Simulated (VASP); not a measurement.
# TiPt (Pm-3m) in VASP: relaxation of cell and atoms with AM05

Aim: the relaxation of cell and atoms of TiPt with AM05.

Everything below comes from runs of VASP 6.6.1. Logs are shortened: lines on timing, memory, paths and dates and some standing lists are left out, and cuts for length are marked.

### 1 Starting point

Symmetry: Pm-3m, No. 221, cubic system. The conventional cell has a = 3.192 Å, b = 3.192 Å, c = 3.192 Å, α = 90.00°, β = 90.00°, γ = 90.00°. Around Pt (site symmetry m-3m) lie 8 Ti at 2.76 Å. Around Ti (site symmetry m-3m) lie 8 Pt at 2.76 Å.

### 2 Relaxation of cell and atoms, AM05

INCAR reads:

```
SYSTEM = TiPt
ALGO = Fast ; EDIFF = 1E-7
EDIFFG = -0.01 ; ENCUT = 600
GGA = AM ; IBRION = 2
ISIF = 3 ; ISMEAR = -1
LASPH = .True. ; LCHARG = .False.
LREAL = .False. ; LWAVE = .False.
NELM = 60 ; NSW = 60
PREC = Accurate ; SIGMA = 0.05
```

KPOINTS reads:

```
k-points
0
Gamma
  8 8 8
  0 0 0
```

POSCAR reads:

```
TiPt
1.0
    3.1920000000      0.0000000000      0.0000000000
    0.0000000000      3.1920000000      0.0000000000
    0.0000000000      0.0000000000      3.1920000000
Pt Ti
1 1
Direct
    0.0000000000      0.0000000000      0.0000000000
    0.5000000000      0.5000000000      0.5000000000
```

Potentials or basis: VASP PAW PBE potentials, release 64 (Pt, Ti_sv).

Started as:

```console
$ cat potpaw_PBE.64/Pt/POTCAR potpaw_PBE.64/Ti_sv/POTCAR > POTCAR
$ mpirun -np 1 vasp_std > vasp.out
```

OUTCAR:

```text
SYSTEM = TiPt
   EDIFF = 1E-7
   EDIFFG = -0.01
   ENCUT = 600
   GGA = AM
   IBRION = 2
   ISIF = 3
   ISMEAR = -1
   LASPH = .True.
   LREAL = .False.
   NELM = 60
   NSW = 60
   PREC = Accurate

 ion  position               nearest neighbor table
   1  0.000  0.000  0.000-   2 2.76   2 2.76   2 2.76   2 2.76   2 2.76   2 2.76   2 2.76   2 2.76

   2  0.500  0.500  0.500-   1 2.76   1 2.76   1 2.76   1 2.76   1 2.76   1 2.76   1 2.76   1 2.76

  LATTYP: Found a simple cubic cell.
 ALAT       =     3.1920000000

  Lattice vectors:

 A1 = (   3.1920000000,   0.0000000000,   0.0000000000)
 A2 = (   0.0000000000,   3.1920000000,   0.0000000000)
 A3 = (   0.0000000000,   0.0000000000,   3.1920000000)

Analysis of symmetry for initial positions (statically):
=====================================================================
 Subroutine PRICEL returns:
 Original cell was already a primitive cell.

 Routine SETGRP: Setting up the symmetry group for a
 simple cubic supercell.

 Subroutine GETGRP returns: Found 48 space group operations
 (whereof 48 operations were pure point group operations)
 out of a pool of 48 trial point group operations.

The static configuration has the point symmetry O_h .

Analysis of symmetry for dynamics (positions and initial velocities):
=====================================================================
 Subroutine PRICEL returns:
 Original cell was already a primitive cell.

 Routine SETGRP: Setting up the symmetry group for a
 simple cubic supercell.

 Subroutine GETGRP returns: Found 48 space group operations
 (whereof 48 operations were pure point group operations)
 out of a pool of 48 trial point group operations.

The dynamic configuration has the point symmetry O_h .

 Subroutine INISYM returns: Found 48 space group operations
 (whereof 48 operations are pure point group operations),
 and found     1 'primitive' translations

----------------------------------------------------------------------------------------

                                     Primitive cell

  volume of cell :      32.5229

  direct lattice vectors                    reciprocal lattice vectors
     3.192000000  0.000000000  0.000000000     0.313283208  0.000000000  0.000000000
     0.000000000  3.192000000  0.000000000     0.000000000  0.313283208  0.000000000
     0.000000000  0.000000000  3.192000000     0.000000000  0.000000000  0.313283208

  length of vectors
     3.192000000  3.192000000  3.192000000     0.313283208  0.313283208  0.313283208

  position of ions in fractional coordinates (direct lattice)
     0.000000000  0.000000000  0.000000000
     0.500000000  0.500000000  0.500000000

  ion indices of the primitive-cell ions
   primitive index   ion index
                 1           1
                 2           2

----------------------------------------------------------------------------------------

 KPOINTS: k-points

Automatic generation of k-mesh.
 Grid dimensions read from file:
 generate k-points for:    8    8    8

 Generating k-lattice:

  Cartesian coordinates                     Fractional coordinates (reciprocal lattice)
     0.039160401  0.000000000  0.000000000     0.125000000  0.000000000  0.000000000
     0.000000000  0.039160401  0.000000000     0.000000000  0.125000000  0.000000000
     0.000000000  0.000000000  0.039160401     0.000000000  0.000000000  0.125000000

  Length of vectors
     0.039160401  0.039160401  0.039160401

  Shift w.r.t. Gamma in fractional coordinates (k-lattice)
     0.000000000  0.000000000  0.000000000

 Subroutine IBZKPT returns following result:
 ===========================================

 Found     35 irreducible k-points:

 Following reciprocal coordinates:
            Coordinates               Weight
  0.000000  0.000000  0.000000      1.000000
  0.125000  0.000000  0.000000      6.000000
  0.250000  0.000000  0.000000      6.000000
  0.375000  0.000000  0.000000      6.000000
  0.500000  0.000000  0.000000      3.000000
  0.125000  0.125000  0.000000     12.000000
[... 16 lines left out ...]
  0.375000  0.375000  0.125000     24.000000
  0.500000  0.375000  0.125000     24.000000
 [... further k-points ...]
   k-points           NKPTS =     35   k-points in BZ     NKDIM =     35   number of bands    NBANDS=     15
   number of dos      NEDOS =    301   number of ions     NIONS =      2
   total plane-waves  NPLWV =  21952
   dimension x,y,z NGX =    28 NGY =   28 NGZ =   28
   dimension x,y,z NGXF=    56 NGYF=   56 NGZF=   56
   ions per type =               1   1
   NGX,Y,Z   is equivalent  to a cutoff of  14.58, 14.58, 14.58 a.u.
   NGXF,Y,Z  is equivalent  to a cutoff of  29.17, 29.17, 29.17 a.u.
 SYSTEM =  TiPt
   PREC   = accura    normal or accurate (medium, high low for compatibility)
   ISTART =      0    job   : 0-new  1-cont  2-samecut
   ICHARG =      2    charge: 1-file 2-atom 10-const
   ISPIN  =      1    spin polarized calculation?
   LNONCOLLINEAR =      F non collinear calculations
   LSORBIT =      F    spin-orbit coupling
   LASPH  =      T    aspherical Exc in radial PAW
   ENCUT  =  600.0 eV  44.10 Ry    6.64 a.u.   6.38  6.38  6.38*2*pi/ulx,y,z
   NELM   =     60;   NELMIN=  2; NELMDL= -5     # of ELM steps
   EDIFF  = 0.1E-06   stopping-criterion for ELM
   LREAL  =      F    real-space projection
   EDIFFG = -.1E-01   stopping-criterion for IOM
   NSW    =     60    number of steps for IOM
   IBRION =      2    ionic relax: 0-MD 1-quasi-New 2-CG
   NFREE  =      1    steps in history (QN), initial steepest desc. (CG)
   ISIF   =      3    stress and relaxation
   ISYM   =      2    0-nonsym 1-usesym 2-fastsym
   POTIM  = 0.5000    time-step for ionic-motion
   TEBEG  =    0.0;   TEEND  =   0.0 temperature during run
   PSTRESS=    0.0 pullay stress
   NELECT =      22.0000    total number of electrons
   NUPDOWN=      -1.0000    fix difference up-down
   EMIN   =  10.00;   EMAX   =-10.00  energy-range for DOS
   EFERMI =   0.00;   METHOD = LEGACY
   ISMEAR =    -1;   SIGMA  =   0.05  broadening in eV -4-tet -1-fermi 0-gaus
   EFERMI_NEDOS =   21; number of points for ismear=-14 and -15
   IALGO  =     68    algorithm
   IMIX   =      4    mixing-type and parameters
     AMIX     =   0.40;   BMIX     =  1.00
     AMIX_MAG =   1.60;   BMIX_MAG =  1.00
  volume/ion in A,a.u.               =      16.26       109.74
  Fermi-wavevector in a.u.,A,eV,Ry     =   1.437097  2.715720 28.099414  2.065249
  Thomas-Fermi vector in A             =   2.556213
   LORBIT       =      0    0 simple, 1 ext, 2 COOP (PROOUT), +10 PAW based schemes
   GGA     = AM    functional components
   LHFCALC =     F    Hartree Fock is set to
   AEXX    =    0.0000 exact exchange contribution
   IVDW    =     0    specifies the selected vdW correction
   LEPSILON=     F    determine dielectric tensor
   LRPA    =     F    only Hartree local field effects (RPA)
 conjugate gradient relaxation of ions
 non-spin polarized calculation
 RMM-DIIS sequential band-by-band and
  energy-cutoff  :      600.00
  volume of cell :       32.52
 maximum number of plane-waves:      1108
 NGX is ok and might be reduce to    28
   NGX = 13   NGY = 13   NGZ = 13

--------------------------------------- Ionic step        1  -------------------------------------------

 number of electron      22.0000003 magnetization

 Free energy of the ion-electron system (eV)
  ---------------------------------------------------
  ext. energy  EPLUGINS =         0.00000000
  ---------------------------------------------------
  free energy    TOTEN  =       -16.25331702 eV

  energy without entropy =      -16.22527020  energy(sigma->0) =      -16.23929361

 E-fermi :   9.8929     XC(G=0): -12.5603

 val. band max:        9.8684894248   @ k =   0.3750   0.3750   0.0000
 cond. band min:       9.9142022555   @ k =   0.5000   0.5000   0.0000
 fundamental gap:      0.0457128307
 Fermi energy:         9.8929221831

 k-point     1 :       0.0000    0.0000    0.0000
  band No.  band energies     occupation
      1     -47.4121      2.00000
      2     -23.7323      2.00000
      3     -23.7323      2.00000
      4     -23.7323      2.00000
      5       1.2794      2.00000
      6       4.3533      2.00000
      7       4.3533      2.00000
      8       6.9548      2.00000
      9       6.9548      2.00000
     10       6.9548      2.00000
     11      10.5202      0.00001
     12      10.5202      0.00001
     13      12.1015      0.00000
     14      12.1015      0.00000
     15      12.1015      0.00000
[... 508 lines left out ...]
 POSITION                                       TOTAL-FORCE (eV/Angst)
 -----------------------------------------------------------------------------------
      0.00000      0.00000      0.00000        -0.000000      0.000000      0.000000
      1.56879      1.56879      1.56879         0.000000     -0.000000      0.000000
 -----------------------------------------------------------------------------------
    total drift:                                0.000000      0.000000      0.000000

  FREE ENERGIE OF THE ION-ELECTRON SYSTEM (eV)
  ---------------------------------------------------
  free  energy   TOTEN  =       -16.3053748385 eV

  energy  without entropy=      -16.2775376429  energy(sigma->0) =      -16.29145624

--------------------------------------- Ionic step        4  -------------------------------------------

 number of electron      22.0000001 magnetization

 Free energy of the ion-electron system (eV)
  ---------------------------------------------------
  ext. energy  EPLUGINS =         0.00000000
  ---------------------------------------------------
  free energy    TOTEN  =       -16.30541408 eV

  energy without entropy =      -16.27758001  energy(sigma->0) =      -16.29149705

 E-fermi :  10.6880     XC(G=0): -12.8546

 val. band max:       10.6857567461   @ k =   0.5000   0.5000   0.0000
 cond. band min:      10.7047623692   @ k =   0.2500   0.1250   0.0000
 fundamental gap:      0.0190056232
 Fermi energy:        10.6880373481

 k-point     1 :       0.0000    0.0000    0.0000
  band No.  band energies     occupation
      1     -46.5281      2.00000
      2     -22.8480      2.00000
      3     -22.8480      2.00000
      4     -22.8480      2.00000
      5       1.7020      2.00000
      6       4.7171      2.00000
      7       4.7171      2.00000
      8       7.5554      2.00000
      9       7.5554      2.00000
     10       7.5554      2.00000
     11      11.3530      0.00000
     12      11.3530      0.00000
     13      13.0711      0.00000
     14      13.0711      0.00000
     15      13.0711      0.00000
[... 436 lines left out ...]
 POSITION                                       TOTAL-FORCE (eV/Angst)
 -----------------------------------------------------------------------------------
      0.00000      0.00000      0.00000        -0.000000      0.000000      0.000000
      1.56808      1.56808      1.56808         0.000000     -0.000000      0.000000
 -----------------------------------------------------------------------------------
    total drift:                                0.000000      0.000000      0.000000

  FREE ENERGIE OF THE ION-ELECTRON SYSTEM (eV)
  ---------------------------------------------------
  free  energy   TOTEN  =       -16.3054140833 eV

  energy  without entropy=      -16.2775800085  energy(sigma->0) =      -16.29149705

 reached required accuracy - stopping structural energy minimisation
```

It took 2.2 min on 1 thread of Intel Xeon Platinum 8488C (Sapphire Rapids), shared host; peak memory 0.18 GiB.

What came out:

| Item | Value |
| --- | --- |
| Free energy | -16.3054 eV |
| Relaxed volume | 15.42 Å³/atom |
| Relaxed cell | a = 3.136 Å, b = 3.136 Å, c = 3.136 Å, α = 90.00°, β = 90.00°, γ = 90.00° |
| Space group after relaxing (to 0.05 Å) | Pm-3m (No. 221) |
| Energy gained by relaxing | 26.0 meV/atom |
| Ionic steps | 4 |
| Pressure after relaxing | 0.0 GPa |
| Band gap on the k mesh | none (metal or under the smearing width) |

Step by step:
```csv
step,energy change (eV),largest force (eV/Å),pressure (GPa),volume (Å³)
1,0.0000,0.0000,-9.46,32.52
2,0.1142,0.0000,21.94,28.21
3,-0.0521,0.0000,-0.31,30.89
4,-0.0521,0.0000,-0.01,30.85
```

Final structure:
```cif
data_structure
_symmetry_space_group_name_H-M 'P 1'
_symmetry_Int_Tables_number 1
_cell_length_a 3.1362
_cell_length_b 3.1362
_cell_length_c 3.1362
_cell_angle_alpha 90.000
_cell_angle_beta 90.000
_cell_angle_gamma 90.000
_cell_volume 30.85
loop_
_atom_site_label
_atom_site_type_symbol
_atom_site_fract_x
_atom_site_fract_y
_atom_site_fract_z
_atom_site_occupancy
Pt1 Pt 0.00000 0.00000 0.00000 1
Ti1 Ti 0.50000 0.50000 0.50000 1
```

Caveat: the PAW data sets were made with another functional, which shifts forces and pressure a little. Spin-orbit coupling is left out, which matters for the levels of Pt.
